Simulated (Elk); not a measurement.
CsH:

```
CELL_PARAMETERS angstrom
0.00000 3.18800 3.18800
3.18800 0.00000 3.18800
3.18800 3.18800 0.00000
ATOMIC_POSITIONS crystal
Cs 0.00000 0.00000 0.00000
H 0.50000 0.50000 0.50000
```

Base run:

* Program: Elk 11.2.3 (patched build)
* Functional: PBEsol
* Potentials or basis: APW+lo
* rgkmax: 8
* k mesh: 7 × 7 × 7
* Occupations: fermi-dirac, width 0.05 eV
* Spin: no spin polarisation

Its results: band gap on the k mesh 2.41 eV, direct.

The run is repeated on the same cell with these changes: functional from PBEsol to LDA. What comes out?

Band gap on the k mesh 2.23 eV, direct.

Caveats: spin-orbit coupling is left out, which moves the levels of the heavy elements; the mesh misses the band edges, which the band path finds closer together.

Wall times with 2 atoms in the input: LDA band structure, 11 s; PBEsol band structure, 13 s. They ran on 4 threads of Arm Neoverse V1. This isn't a like-for-like benchmark. The hosts were shared with other jobs, which can slow a run.
